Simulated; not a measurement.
# V2H: constraining the magnetisation

System: V2H, the coordinates of a database entry, unrelaxed (space group C2/m); the cell holds 3 atoms. Forces or pressure are large there, so the entry is far from the computed equilibrium and may be faulty or of a sample under other conditions. Source: COD entry 2300580; the sample's temperature and pressure aren't taken into account, and it need not be the stable phase.

```yaml
crystal:
  lattice:
    - [2.23000, -1.50000, 0.00000]
    - [2.23000, 1.50000, 0.00000]
    - [-0.42747, 0.00000, 4.43947]
  atoms:
    - { symbol: V, position: [0.75000, 0.75000, 0.75000] }
    - { symbol: V, position: [0.25000, 0.25000, 0.25000] }
    - { symbol: H, position: [0.50000, 0.50000, 0.00000] }
```

Atoms are numbered from 1 in the order listed.

Level of theory: DFT, r2SCAN, PAW, plane waves, scalar-relativistic (development build ahead of 0.2.0).

```
Plane-wave cutoff : 500 eV
k-point mesh      : 10×10×6 (Γ-centred)
Occupations       : Fermi–Dirac smearing, 0.1 eV
```

The total moment includes the space between the atomic spheres.

r2SCAN tends to overstate moments and magnetic energies in itinerant metals.

For a metal this mesh leaves errors of several meV/atom.

Each run fixes N↑ − N↓ and starts with that moment spread in parallel over the V atoms; no search for lower states follows. Energies are free energies per cell above the lowest run, the runs with a free moment included. Each row is one local solution, which need not be the lowest state at that M. The run at M = 0 starts without moments and gives the spin-unpolarised solution; a state with cancelling moments wasn't tried, and may lie lower. The program warns that the SCF threshold is loose for stress, so pressures can be off by 0.1 GPa or more.

The run at M = 1.20 μB took 13 s on 2 threads of Intel(R) Xeon(R) Platinum 8375C CPU @ 2.90GHz (Ice Lake) (shared host), peak memory 0.58 GiB.

| fixed M (μB/cell) | F − F(lowest) (meV/cell) | moments of V1 V2 (μB) | pressure (GPa) |
| --- | --- | --- | --- |
| 0.00 | 0 | 0.00 0.00 | -4.5 |
| 0.30 | 7 | 0.09 0.09 | -4.3 |
| 0.60 | 33 | 0.17 0.17 | -3.8 |
| 0.90 | 95 | 0.25 0.25 | -2.6 |
| 1.20 | 183 | 0.34 0.34 | -1.2 |
| 1.50 | 288 | 0.42 0.42 | 0.4 |
| 1.80 | 405 | 0.51 0.51 | 2.2 |
| 2.10 | 534 | 0.59 0.59 | 4.2 |
| 2.40 | 672 | 0.68 0.68 | 6.3 |

The lowest fixed-moment run is the one at M = 0.00 μB (0 meV). With the constraint released: “parallel moments, free total moment [V1 2.00, V2 2.00 μB]” ends at 0.00 μB, 0 meV; “parallel moments scaled by 0.1, free total moment [V1 0.20, V2 0.20 μB]” ends at 0.00 μB, 0 meV.
